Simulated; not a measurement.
## TaAl₃ under pressure: fit and missing row

TaAl₃, I4/mmm, a = 3.829 Å, c = 8.503 Å. The structure is a COD entry; whether it is the stable form wasn't checked. The program: PBEsol, PAW, 420 eV, Γ-centred 16×16×16 mesh on 4 atoms, Gaussian smearing 0.10 eV; no spin polarisation. Cell and atoms are relaxed at each pressure, and no other structure is tried, so the rows at high pressure may lie past a change of phase.

```
V (Å³/atom) P (GPa)
          ?    40.00
     13.893    20.00
     14.623    10.00
     15.070     4.95
     15.364     2.00
     15.584    -0.03
     15.815    -2.00
```

Task: Take V0 = 15.584 Å³/atom, count pressures from its P0 = -0.03 GPa, fit the third-order Birch–Murnaghan form to the other rows, and predict the missing volume.

Result: With the Eulerian strain f = ½[(V0/V)^(2/3) − 1] and y = (P − P0)/[3f(1 + 2f)^(5/2)], the form is the line y = B0 + 1.5 B0 (B0′ − 4) f. Rows (f, y): 0.03979, 138.6; 0.02167, 138.8; 0.01131, 138.8; 0.00476, 138.8; -0.00488, 137.9. Means f = 0.01453, y = 138.58; Σ(Δf)² = 0.001172, ΣΔfΔy = 0.01242; the slope is their ratio. y = 138.4 + 10.60 f GPa, so B0 = 138.4 GPa and B0′ = 4 + 2 × (10.60)/(3 × 138.4) = 4.05. P = 40.00 GPa is met at f = 0.06932 (y = 139.13), so V = V0 (1 + 2f)^(−3/2) = 12.826 Å³/atom. The run gave 12.813 Å³/atom, so the fit is 0.013 Å³/atom too high, 0.43 % of the span of the series, against an rms of 0.001 Å³/atom on the fitted rows. The row lies outside the fitted range. A fourth-order term fitted to the same rows gives P = 39.39 GPa at this row's volume (the line 40.30, the run 40.00), no gain.

Spin–orbit coupling is left out, which can shift energies with elements as heavy as these.

Run times: 7 of the runs behind this (inputs of 4 atoms) took 31 to 95 s of wall time each (median 35 s), on one thread of Arm Neoverse V1 or Intel Xeon 6975P-C (Granite Rapids). Of these: PBEsol cell relaxation, 95 s. Launch command: `dft run input.yaml --threads 1 --pin off --max-ram 2560MiB --backend cpu --events-out ev --progress --plain --runs-dir out`. The hosts were shared, so the times are rough. The program was a development build.
